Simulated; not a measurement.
Runs of the program on Ba2HN. It takes space group R-3m (No. 166, trigonal). Conventional cell: a = 4.026 Å, b = 4.026 Å, c = 20.493 Å, α = 90.00°, β = 90.00°, γ = 120.00°. Ba (site symmetry 3m) has 3 N at 2.77 Å and 3 H at 3.01 Å as nearest neighbours. N (site symmetry -3m) has 6 Ba at 2.77 Å as nearest neighbours. Around H (site symmetry -3m) lie 6 Ba at 3.01 Å.

```csv
share of exact exchange,gap on the mesh (eV),pressure (GPa),largest force (eV/Å)
0.3,(a),(b),0.31
0.5,2.94,-1.4,0.46
0.4,2.54,-1.1,(c)
0.25,1.97,-0.6,0.27
```

Alike in all rows: task single point; level HSE06 form with a typed share of exact exchange; potentials or basis built-in PAW; no spin polarisation; cell as given; k mesh 4 × 4 × 4; cutoff (eV) 420; smearing fermi-dirac 0.05 eV; the mesh is coarse, so values aren't converged.

Problem. Estimate the missing entries.

Solution. (a) 2.15; (b) -0.8; (c) 0.39.

Caveats: all runs use coarse meshes; spin-orbit coupling is left out, which moves the levels of the heavy elements; the PAW data sets come from PBE, with cores solved anew for the run's functional, which leaves a small shift of forces and pressure; the thresholds are loose for stress.

A k mesh can miss the band edges, and the runs leave out spin-orbit coupling on Ba.

Cost: 4 timed runs behind this (inputs of 4 atoms) took 18 to 21 s of wall time each, on 2 threads of Intel Xeon 6975P-C (Granite Rapids). Launch command: `dft run input.yaml --threads 2 --pin off --max-ram 5632MiB --backend cpu --events-out ev --progress --plain --runs-dir out`. The hosts were shared, so the times are rough. The program was a development build.
